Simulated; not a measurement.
# Zn8TeS7 — field gradients at the nuclei

The cell is a computed structure from the Materials Project (it need not be an observed phase), relaxed with PBE at fixed cell and then changed (atom 14 (S) replaced by Te, ions relaxed).

Space group P3m1 (No. 156); a = 3.8051, c = 24.9159 Å, γ = 120.00°.

```
site  Wyckoff  site symmetry       x       y       z
 Zn1       1b            3m.  0.3333  0.6667  0.1391
 Zn2       1a            3m.  0.0000  0.0000  0.9880
 Zn3       1c            3m.  0.6667  0.3333  0.6228
 Zn4       1c            3m.  0.6667  0.3333  0.8663
 Zn5       1a            3m.  0.0000  0.0000  0.7444
 Zn6       1b            3m.  0.3333  0.6667  0.5015
 Zn7       1a            3m.  0.0000  0.0000  0.3802
 Zn8       1c            3m.  0.6667  0.3333  0.2588
  S9       1c            3m.  0.6667  0.3333  0.3511
 S10       1c            3m.  0.6667  0.3333  0.7151
 S11       1b            3m.  0.3333  0.6667  0.2299
 S12       1a            3m.  0.0000  0.0000  0.8369
 S13       1c            3m.  0.6667  0.3333  0.9587
  Te       1a            3m.  0.0000  0.0000  0.0912
 S15       1b            3m.  0.3333  0.6667  0.5938
 S16       1a            3m.  0.0000  0.0000  0.4725
```

One atom of each set is listed.

The numbers come from a DFT calculation (PBE, plane waves and PAW (field gradients read without the response of the frozen cores, which leaves them typically 4 to 6 % off), scalar-relativistic, 420 eV cutoff, Γ-centred 8×8×2 k-points, Fermi–Dirac smearing 0.02 eV).

C_Q = eQV_zz/h, which is 24.18 MHz for Q = 1 b and V_zz = 10²¹ V/m²; η = (V_xx − V_yy)/V_zz. ν_Q = 3|C_Q|/[2I(2I − 1)].

⁶⁷Zn: I = 5/2, Q = 122.0 mb; S-33: I = 3/2, Q = -69.40 mb. Q values from Pyykkö, Mol. Phys. 116, 1328 (2018).

**Question.** What field gradients does the calculation give at each kind of site?

**Answer.** 

```tsv
site	atoms	first shell	C_Q (MHz)	η	ν_Q (MHz)
Zn1	1	1 S at 2.26 Å, 3 Te at 2.50 Å	-1.72	0.00	0.257
Zn2	1	3 S at 2.31 Å, 1 Te at 2.57 Å	3.77	0.00	0.565
Zn3	1	4 S at 2.30–2.31 Å	-0.570	0.00	0.085
Zn4	1	4 S at 2.30–2.32 Å	-0.875	0.00	0.131
Zn5	1	4 S at 2.30–2.32 Å	-0.878	0.00	0.132
Zn6	1	4 S at 2.30–2.31 Å	-0.621	0.00	0.093
Zn7	1	4 S at 2.30–2.31 Å	-0.644	0.00	0.097
Zn8	1	4 S at 2.30–2.31 Å	-0.365	0.00	0.055
S9	1	4 Zn at 2.30–2.31 Å	1.55	0.00	0.773
S10	1	4 Zn at 2.30–2.32 Å	1.34	0.00	0.672
S11	1	4 Zn at 2.26–2.31 Å	0.499	0.00	0.250
S12	1	4 Zn at 2.30–2.32 Å	0.878	0.00	0.439
S13	1	4 Zn at 2.30–2.31 Å	0.991	0.00	0.496
S15	1	4 Zn at 2.30–2.31 Å	1.50	0.00	0.750
S16	1	4 Zn at 2.30–2.31 Å	1.50	0.00	0.751
```

An axis of threefold or higher order runs through Zn1, Zn2, Zn3, Zn4, Zn5 and Zn6 and others, so V_zz lies along it and η is zero.

Te has no stable isotope with a ground-state quadrupole moment in the table, so these sites are left out.

The substituted crystal keeps its parent's cell, where the PBE pressure is 7 GPa, so with PBE the cell would grow if it were relaxed. Without spin–orbit coupling the gradients at and beside Te can be off by some per cent, at some sites by more. With a gap of 0.3 eV on this mesh, small gradients can still move by 0.1 × 10²¹ V/m² or more as the k-mesh gets denser.

The relaxation (5 steps) took 3.6 min of wall time (3.6 min of CPU time) and 0.93 GiB at its peak, on 1 thread of Intel Xeon Platinum 8259CL CPU @ 2.50GHz (Skylake/Cascade Lake) (x86_64; 16 cores open to the job, memory cap 3.0 GiB, no GPU), a shared host with a load of 0.3 a core.
